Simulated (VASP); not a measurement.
# Sr3SnO (Pm-3m) in VASP: equation of state

How stiff is Sr3SnO in PBE, and what volume does it want? The cell is scaled to several volumes.

All numbers are computed with VASP 6.6.1; they aren't measurements. Logs are shortened: lines on timing, memory, paths and dates and some standing lists are left out, and cuts for length are marked.

### 1 The structure

Symmetry: Pm-3m, No. 221, cubic system. Conventional cell: a = 5.120 Å, b = 5.120 Å, c = 5.120 Å, α = 90.00°, β = 90.00°, γ = 90.00°. Sn (site symmetry m-3m) is surrounded by 12 Sr at 3.62 Å. Around Sr (site symmetry 4/mmm) lie 2 O at 2.56 Å. O (site symmetry m-3m) has 6 Sr at 2.56 Å as nearest neighbours.

### 2 Equation of state, PBE, 25.23 Å³/atom (volume scaled by 0.94)

Input file INCAR:

```
PREC = Accurate
ENCUT = 520
EDIFF = 1E-7
ISMEAR = -1
SIGMA = 0.05
LREAL = F
LASPH = T
NELM = 60
ALGO = Normal
ISIF = 2
LWAVE = F
LCHARG = F
GGA = PE
NBANDS = 33
```

Input file KPOINTS:

```
regular mesh
0
Gamma
  5 5 5
```

Input file POSCAR:

```
Sr3SnO
1.0
    5.0154808766      0.0000000000      0.0000000000
    0.0000000000      5.0154808766      0.0000000000
    0.0000000000      0.0000000000      5.0154808766
Sn Sr O
1 3 1
Direct
    0.0000000000      0.0000000000      0.0000000000
    0.5000000000      0.5000000000      0.0000000000
    0.5000000000      0.0000000000      0.5000000000
    0.0000000000      0.5000000000      0.5000000000
    0.5000000000      0.5000000000      0.5000000000
```

Potentials or basis: VASP PAW PBE potentials, release 64 (Sn_d, Sr_sv, O).

Launch:

```
cat potpaw_PBE.64/Sn_d/POTCAR potpaw_PBE.64/Sr_sv/POTCAR potpaw_PBE.64/O/POTCAR > POTCAR
mpirun -np 1 vasp_std > vasp.out
```

OUTCAR:

```text
PREC = Accurate
   ENCUT = 520
   EDIFF = 1E-7
   ISMEAR = -1
   LREAL = F
   LASPH = T
   NELM = 60
   ISIF = 2
   GGA = PE

 ion  position               nearest neighbor table
   1  0.000  0.000  0.000-   2 3.55   3 3.55   4 3.55   3 3.55   4 3.55   2 3.55   4 3.55   4 3.55
                             2 3.55   3 3.55   3 3.55   2 3.55
   2  0.500  0.500  0.000-   5 2.51   5 2.51   4 3.55   1 3.55   3 3.55   4 3.55   3 3.55   1 3.55
                             3 3.55   3 3.55   1 3.55   4 3.55   4 3.55   1 3.55
   3  0.500  0.000  0.500-   5 2.51   5 2.51   4 3.55   1 3.55   1 3.55   2 3.55   2 3.55   4 3.55
                             2 3.55   2 3.55   1 3.55   4 3.55   1 3.55   4 3.55
   4  0.000  0.500  0.500-   5 2.51   5 2.51   3 3.55   1 3.55   1 3.55   2 3.55   1 3.55   3 3.55
                             1 3.55   2 3.55   3 3.55   2 3.55   2 3.55   3 3.55
   5  0.500  0.500  0.500-   2 2.51   3 2.51   4 2.51   2 2.51   3 2.51   4 2.51

  LATTYP: Found a simple cubic cell.
 ALAT       =     5.0154808766

  Lattice vectors:

 A1 = (   5.0154808766,   0.0000000000,   0.0000000000)
 A2 = (   0.0000000000,   5.0154808766,   0.0000000000)
 A3 = (   0.0000000000,   0.0000000000,   5.0154808766)

Analysis of symmetry for initial positions (statically):
=====================================================================
 Subroutine PRICEL returns:
 Original cell was already a primitive cell.

 Routine SETGRP: Setting up the symmetry group for a
 simple cubic supercell.

 Subroutine GETGRP returns: Found 48 space group operations
 (whereof 48 operations were pure point group operations)
 out of a pool of 48 trial point group operations.

The static configuration has the point symmetry O_h .

Analysis of symmetry for dynamics (positions and initial velocities):
=====================================================================
 Subroutine PRICEL returns:
 Original cell was already a primitive cell.

 Routine SETGRP: Setting up the symmetry group for a
 simple cubic supercell.

 Subroutine GETGRP returns: Found 48 space group operations
 (whereof 48 operations were pure point group operations)
 out of a pool of 48 trial point group operations.

The dynamic configuration has the point symmetry O_h .

 Subroutine INISYM returns: Found 48 space group operations
 (whereof 48 operations are pure point group operations),
 and found     1 'primitive' translations

----------------------------------------------------------------------------------------

                                     Primitive cell
[... 85 lines left out ...]
   NSW    =      0    number of steps for IOM
   IBRION =     -1    ionic relax: 0-MD 1-quasi-New 2-CG
   NFREE  =      0    steps in history (QN), initial steepest desc. (CG)
   ISIF   =      2    stress and relaxation
   ISYM   =      2    0-nonsym 1-usesym 2-fastsym
   POTIM  = 0.5000    time-step for ionic-motion
   TEBEG  =    0.0;   TEEND  =   0.0 temperature during run
   PSTRESS=    0.0 pullay stress
   NELECT =      50.0000    total number of electrons
   NUPDOWN=      -1.0000    fix difference up-down
   EMIN   =  10.00;   EMAX   =-10.00  energy-range for DOS
   EFERMI =   0.00;   METHOD = LEGACY
   ISMEAR =    -1;   SIGMA  =   0.05  broadening in eV -4-tet -1-fermi 0-gaus
   EFERMI_NEDOS =   21; number of points for ismear=-14 and -15
   IALGO  =     38    algorithm
   IMIX   =      4    mixing-type and parameters
     AMIX     =   0.40;   BMIX     =  1.00
     AMIX_MAG =   1.60;   BMIX_MAG =  1.00
  volume/ion in A,a.u.               =      25.23       170.28
  Fermi-wavevector in a.u.,A,eV,Ry     =   1.202501  2.272398 19.674155  1.446010
  Thomas-Fermi vector in A             =   2.338281
   LORBIT       =      0    0 simple, 1 ext, 2 COOP (PROOUT), +10 PAW based schemes
   GGA     = PE    functional components
   LHFCALC =     F    Hartree Fock is set to
   AEXX    =    0.0000 exact exchange contribution
   IVDW    =     0    specifies the selected vdW correction
   LEPSILON=     F    determine dielectric tensor
   LRPA    =     F    only Hartree local field effects (RPA)
 non-spin polarized calculation
  energy-cutoff  :      520.00
  volume of cell :      126.16
 maximum number of plane-waves:      3430
 NGX is ok and might be reduce to    40
   NGX = 19   NGY = 19   NGZ = 19

 number of electron      50.0000008 magnetization

 Free energy of the ion-electron system (eV)
  ---------------------------------------------------
  ext. energy  EPLUGINS =         0.00000000
  ---------------------------------------------------
  free energy    TOTEN  =       -21.05521006 eV

  energy without entropy =      -21.05263474  energy(sigma->0) =      -21.05392240

 E-fermi :   4.8615     XC(G=0):  -9.6092

 val. band max:        4.6036696199   @ k =   0.0000   0.0000   0.0000
 cond. band min:       4.9550336631   @ k =   0.2000   0.0000   0.0000
 fundamental gap:      0.3513640432
 Fermi energy:         4.8614737185

 k-point     1 :       0.0000    0.0000    0.0000
  band No.  band energies     occupation
      1     -30.9875      2.00000
      2     -30.8226      2.00000
      3     -30.8226      2.00000
      4     -15.6162      2.00000
      5     -15.6162      2.00000
      6     -15.6162      2.00000
[... 349 lines left out ...]
     32       8.7555      0.00000
     33       9.5453      0.00000

------------------------ aborting loop because EDIFF is reached ----------------------------------------

  FORCE on cell =-STRESS in cart. coord.  units (eV):
  Direction    XX          YY          ZZ          XY          YZ          ZX
  --------------------------------------------------------------------------------------
  -------------------------------------------------------------------------------------
  Total        4.1330547      4.1330547      4.1330547     -0.0000000     -0.0000000     -0.0000000
  in kB       52.4860636     52.4860636     52.4860636     -0.0000000     -0.0000000     -0.0000000
  external PRESSURE =      52.4860636 kB  Pullay stress =       0.0000000 kB

 VOLUME and BASIS-vectors are now :
 -----------------------------------------------------------------------------
  energy-cutoff  :      520.00
  volume of cell :      126.16
      direct lattice vectors                 reciprocal lattice vectors
     5.015480877  0.000000000  0.000000000     0.199382676  0.000000000  0.000000000
     0.000000000  5.015480877  0.000000000     0.000000000  0.199382676  0.000000000
     0.000000000  0.000000000  5.015480877     0.000000000  0.000000000  0.199382676

 POSITION                                       TOTAL-FORCE (eV/Angst)
 -----------------------------------------------------------------------------------
      0.00000      0.00000      0.00000         0.000000      0.000000      0.000000
      2.50774      2.50774      0.00000         0.000000      0.000000      0.000000
      2.50774      0.00000      2.50774         0.000000      0.000000      0.000000
      0.00000      2.50774      2.50774         0.000000      0.000000      0.000000
      2.50774      2.50774      2.50774         0.000000      0.000000      0.000000
 -----------------------------------------------------------------------------------
    total drift:                                0.000000      0.000000     -0.000000

  FREE ENERGIE OF THE ION-ELECTRON SYSTEM (eV)
  ---------------------------------------------------
  free  energy   TOTEN  =       -21.0552100554 eV

  energy  without entropy=      -21.0526347427  energy(sigma->0) =      -21.05392240
```

stdout:

```text
POSCAR found type information on POSCAR SnSrO
 POSCAR found :  3 types and       5 ions
 scaLAPACK will be used
 LDA part: xc-table for (Slater+PW92), standard interpolation
 POSCAR, INCAR and KPOINTS ok, starting setup
 FFT: planning ... GRIDC
 FFT: planning ... GRID_SOFT
 FFT: planning ... GRID
 WAVECAR not read
 entering main loop
```

Wall time 36 s (1 thread of AMD EPYC 9R45 (Zen 5), shared host); peak memory 0.22 GiB.

What came out:

```yaml
Free_energy: -21.0552 eV
Pressure: 5.2 GPa
Band_gap_on_the_k_mesh: none (metal or under the smearing width)
```

### 3 Equation of state, PBE, 25.77 Å³/atom (volume scaled by 0.96)

Input file INCAR:

```
SYSTEM = Sr3SnO
PREC = Accurate
ENCUT = 520
EDIFF = 1E-7
ISMEAR = -1
SIGMA = 0.05
LREAL = .False.
LASPH = .True.
NELM = 100
ALGO = Normal
ISIF = 2
LWAVE = .False.
LCHARG = .False.
GGA = PE
NBANDS = 33
```

Input file KPOINTS:

```
Automatic mesh
0
Gamma
  5 5 5
  0 0 0
```

Edit POSCAR of step 2 so:

```diff
@@ -2,5 +2,5 @@
 1.0
-    5.0154808766      0.0000000000      0.0000000000
-    0.0000000000      5.0154808766      0.0000000000
-    0.0000000000      0.0000000000      5.0154808766
+    5.0508023282      0.0000000000      0.0000000000
+    0.0000000000      5.0508023282      0.0000000000
+    0.0000000000      0.0000000000      5.0508023282
 Sn Sr O
```

Potentials or basis: VASP PAW PBE potentials, release 64 (Sn_d, Sr_sv, O).

Launch:

```
cat potpaw_PBE.64/Sn_d/POTCAR potpaw_PBE.64/Sr_sv/POTCAR potpaw_PBE.64/O/POTCAR > POTCAR
mpirun -np 1 vasp_std > vasp.out
```

Run time: 37 s. Hardware: 1 thread of AMD EPYC 9R45 (Zen 5), shared host; peak memory 0.22 GiB.

The run converged. Its results:

```yaml
Free_energy: -21.1325 eV
Pressure: 3.9 GPa
Band_gap_on_the_k_mesh: none (metal or under the smearing width)
```

### 4 Equation of state, PBE, 26.31 Å³/atom (volume scaled by 0.98)

Input file INCAR:

```
  PREC = Accurate
  ENCUT = 520
  EDIFF = 1E-7
  ISMEAR = -1
  SIGMA = 0.05
  LREAL = False
  LASPH = True
  NELM = 100
  ALGO = Normal
  ISIF = 2
  LWAVE = False
  LCHARG = False
  GGA = PE
  NBANDS = 33
```

Input file KPOINTS:

```
regular mesh
0
Gamma
  5 5 5
```

Edit POSCAR of step 3 so:

```diff
@@ -2,5 +2,5 @@
 1.0
-    5.0508023282      0.0000000000      0.0000000000
-    0.0000000000      5.0508023282      0.0000000000
-    0.0000000000      0.0000000000      5.0508023282
+    5.0856365485      0.0000000000      0.0000000000
+    0.0000000000      5.0856365485      0.0000000000
+    0.0000000000      0.0000000000      5.0856365485
 Sn Sr O
```

Launch:

```
cat potpaw_PBE.64/Sn_d/POTCAR potpaw_PBE.64/Sr_sv/POTCAR potpaw_PBE.64/O/POTCAR > POTCAR
mpirun -np 1 vasp_std > vasp.out
```

Run time: 38 s. Hardware: 1 thread of AMD EPYC 9R45 (Zen 5), shared host; peak memory 0.22 GiB.

Results (log left out):

```yaml
Free_energy: -21.1888 eV
Pressure: 2.7 GPa
Band_gap_on_the_k_mesh: none (metal or under the smearing width)
```

### 5 Equation of state, PBE, 27.38 Å³/atom (volume scaled by 1.02)

Input file INCAR:

```
PREC = Accurate
ENCUT = 520
EDIFF = 1E-7
ISMEAR = -1
SIGMA = 0.05
LREAL = F
LASPH = T
NELM = 80
ALGO = Normal
ISIF = 2
LWAVE = F
LCHARG = F
GGA = PE
NBANDS = 33
```

KPOINTS is that of step 4.

Edit POSCAR of step 4 so:

```diff
@@ -2,5 +2,5 @@
 1.0
-    5.0856365485      0.0000000000      0.0000000000
-    0.0000000000      5.0856365485      0.0000000000
-    0.0000000000      0.0000000000      5.0856365485
+    5.1539082729      0.0000000000      0.0000000000
+    0.0000000000      5.1539082729      0.0000000000
+    0.0000000000      0.0000000000      5.1539082729
 Sn Sr O
```

Launch:

```
cat potpaw_PBE.64/Sn_d/POTCAR potpaw_PBE.64/Sr_sv/POTCAR potpaw_PBE.64/O/POTCAR > POTCAR
mpirun -np 1 vasp_std > vasp.out
```

Wall time 38 s (1 thread of AMD EPYC 9R45 (Zen 5), shared host); peak memory 0.22 GiB.

It converged, with:

- Free energy: -21.2458 eV
- Pressure: 0.7 GPa
- Band gap on the k mesh: none (metal or under the smearing width)

### 6 Equation of state, PBE, 27.92 Å³/atom (volume scaled by 1.04)

Input file INCAR:

```
SYSTEM = Sr3SnO
PREC = Accurate
ENCUT = 520
EDIFF = 1E-7
ISMEAR = -1
SIGMA = 0.05
LREAL = .FALSE.
LASPH = .TRUE.
NELM = 100
ALGO = Normal
ISIF = 2
LWAVE = .FALSE.
LCHARG = .FALSE.
GGA = PE
NBANDS = 33
```

Input file KPOINTS:

```
Automatic mesh
0
G
  5 5 5
  0 0 0
```

Edit POSCAR of step 5 so:

```diff
@@ -2,5 +2,5 @@
 1.0
-    5.1539082729      0.0000000000      0.0000000000
-    0.0000000000      5.1539082729      0.0000000000
-    0.0000000000      0.0000000000      5.1539082729
+    5.1873761476      0.0000000000      0.0000000000
+    0.0000000000      5.1873761476      0.0000000000
+    0.0000000000      0.0000000000      5.1873761476
 Sn Sr O
```

Potentials or basis: VASP PAW PBE potentials, release 64 (Sn_d, Sr_sv, O).

Launch:

```
cat potpaw_PBE.64/Sn_d/POTCAR potpaw_PBE.64/Sr_sv/POTCAR potpaw_PBE.64/O/POTCAR > POTCAR
mpirun -np 1 vasp_std > vasp.out
```

Wall time 35 s (1 thread of AMD EPYC 9R45 (Zen 5), shared host); peak memory 0.22 GiB.

The run converged. Its results:

| Item | Value |
| --- | --- |
| Free energy | -21.2503 eV |
| Pressure | -0.2 GPa |
| Band gap on the k mesh | none (metal or under the smearing width) |

### 7 Equation of state, PBE, 28.45 Å³/atom (volume scaled by 1.06)

Input file INCAR:

```
ALGO = Normal
EDIFF = 1E-7
ENCUT = 520
GGA = PE
ISIF = 2
ISMEAR = -1
LASPH = True
LCHARG = False
LREAL = False
LWAVE = False
NBANDS = 33
NELM = 80
PREC = Accurate
SIGMA = 0.05
```

Input file KPOINTS:

```
k-points
0
Gamma
  5 5 5
```

Edit POSCAR of step 6 so:

```diff
@@ -2,5 +2,5 @@
 1.0
-    5.1873761476      0.0000000000      0.0000000000
-    0.0000000000      5.1873761476      0.0000000000
-    0.0000000000      0.0000000000      5.1873761476
+    5.2204176508      0.0000000000      0.0000000000
+    0.0000000000      5.2204176508      0.0000000000
+    0.0000000000      0.0000000000      5.2204176508
 Sn Sr O
```

Launch:

```
cat potpaw_PBE.64/Sn_d/POTCAR potpaw_PBE.64/Sr_sv/POTCAR potpaw_PBE.64/O/POTCAR > POTCAR
mpirun -np 1 vasp_std > vasp.out
```

It took 33 s on 1 thread of AMD EPYC 9R45 (Zen 5), shared host; peak memory 0.22 GiB.

It converged, with:

* Free energy: -21.2409 eV
* Pressure: -1.0 GPa
* Band gap on the k mesh: none (metal or under the smearing width)

### 8 Equation of state, PBE

Potentials or basis: VASP PAW PBE potentials, release 64 (Sn_d, Sr_sv, O).

This step only gathers the single runs of the series.

Results:

```yaml
Equilibrium_volume: 27.81 Å³/atom
Bulk_modulus: 44 GPa
Pressure_derivative_of_the_bulk_modulus: 4.3
```

Energy against volume, from the lowest point:
```csv
volume (Å³/atom),energy (meV/atom)
25.233,39.02
25.770,23.56
26.307,12.31
26.844,4.88
27.380,0.90
27.917,0.00
28.454,1.89
```

PBE usually gives volumes a little too large and moduli too small. Zero-point motion and thermal expansion aren't in these numbers.
